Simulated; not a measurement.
**¹¹⁵In NMR of the central transition in Na₂In₂GeSe₆**

Cell: a measured structure from the Crystallography Open Database (COD), its atoms then relaxed with PBE in this cell.

Space group Cc (No. 9); a = 12.7070, b = 8.1157, c = 12.7600 Å, β = 108.70°.

```
site  Wyckoff  site symmetry       x       y       z
 Na1       4a              1  0.2593  0.0770  0.4952
 Na3       4a              1  0.5436  0.1924  0.3238
 In5       4a              1  0.9125  0.0656  0.4869
 In7       4a              1  0.7256  0.0799  0.6820
  Ge       4a              1  0.4713  0.2718  0.7402
Se11       4a              1  0.0545  0.0036  0.6859
Se13       4a              1  0.5508  0.7645  0.4335
Se15       4a              1  0.3492  0.2977  0.3697
Se17       4a              1  0.7432  0.2260  0.5083
Se19       4a              1  0.5099  0.0382  0.6449
Se21       4a              1  0.2751  0.2634  0.6978
```

One atom of each set is listed; the run and its k-mesh use a cell of 22 atoms with edges of 7.54, 7.54, 12.76 Å.

The numbers come from a DFT calculation (PBE, plane waves and PAW, scalar-relativistic, 420 eV cutoff, Γ-centred 4×4×3 k-points, Fermi–Dirac smearing 0.02 eV).

¹¹⁵In has I = 9/2 and Q = 772.0 mb (Pyykkö 2018); at 35.2 T its Larmor frequency is ν₀ = 330.4 MHz (from the bare nuclear moment; shielding lowers the observed one by a per cent or two). Only the quadrupole interaction is simulated: positions count from each site's isotropic chemical shift, and shift anisotropy, dipolar and J coupling are left out.

The In sites: In5 (2 atoms; 4 Se at 2.60–2.65 Å); In7 (2 atoms; 4 Se at 2.59–2.65 Å).

Fitted components of the simulated spectrum:

```json
{"component": "A", "|C_Q| (MHz)": "104", "η": "0.20"}
{"component": "B", "|C_Q| (MHz)": "123", "η": "0.64"}
```

(1) Which site most likely gives which component?

Answers

(1) By the calculation, A is In5, B is In7. Like point charges on the first shell alone (each adding as 1/d³) would give the same order.

Without spin–orbit coupling (the program notes it for In) the gradients can shift by some per cent, and by up to a factor of two, as the program warns.

The relaxation (7 steps) took 2.4 min of wall time (9.3 min of CPU time) and 3.8 GiB at its peak, on 4 threads of AMD EPYC 9R45 96-Core Processor (Zen 5) (x86_64; 48 cores open to the job, memory cap 8.0 GiB, no GPU), a shared host with a load of 0.6 a core.
